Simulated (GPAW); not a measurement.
Crystal: NdN.

```
Nd N
1.0
     0.00000    2.56600    2.56600
     2.56600    0.00000    2.56600
     2.56600    2.56600    0.00000
Nd N
1 1
Direct
  0.50000 0.50000 0.50000
  0.00000 0.00000 0.00000
```

| Item | Value |
| --- | --- |
| Program | GPAW 26.7.0 |
| Task | relaxation of cell and atoms |
| Functional | PBE |
| Dispersion | D3M(BJ) |
| Potentials or basis | GPAW PAW data sets (gpaw-data 1.2.1) |
| Cutoff | 800 eV |
| Basis | pw |
| k mesh | 8 × 8 × 8 |
| Occupations | fermi-dirac, width 0.05 eV |
| Spin | collinear spin, ferromagnetic start |
| Starting moments | [3.0, 0.0] μB |

At the start: pressure -27.1 GPa; volume 16.90 Å³/atom.

How do energy, volume and symmetry change on relaxing?

Over 5 steps the energy falls by 350.4 meV/atom and the volume is 13.49 Å³/atom (-20.2 %); space group Fm-3m (No. 225, to 0.05 Å); moment 2.88 μB per cell.

The path:
```
step  energy change (eV)  largest force (eV/Å)  pressure (GPa)  volume (Å³)
   1              0.0000                0.0000          -27.09        33.79
   2             -0.3126                0.0000          -22.61        31.78
   3             -0.6381                0.0000           13.03        25.42
   4             -0.6987                0.0000           -2.22        27.28
   5             -0.7009                0.0000           -0.15        26.98
```

Final structure:
```
CELL_PARAMETERS angstrom
0.00000 2.38054 2.38054
2.38054 0.00000 2.38054
2.38054 2.38054 0.00000
ATOMIC_POSITIONS crystal
Nd 0.50000 0.50000 0.50000
N 0.00000 0.00000 0.00000
```

Caveat: one-centre terms of the f shell are cut off; the magnetic or orbital state may not be the lowest; each step starts from the last one's moments, so a moment once lost doesn't come back; the real-space grid changes only in steps as the cell moves; the electronic state changed during the relaxation; the volume moved by over 15 % at a fixed basis, so the end points are rough; without U or exact exchange the f levels are misplaced, which can close gaps and shift moments and volumes; pairwise dispersion overbinds metals, which lowers pressure and volume.

Timing: the GPAW run behind this (2 atoms in its input) took 4.3 min on one thread of Arm Neoverse V2. The host was shared with other jobs.
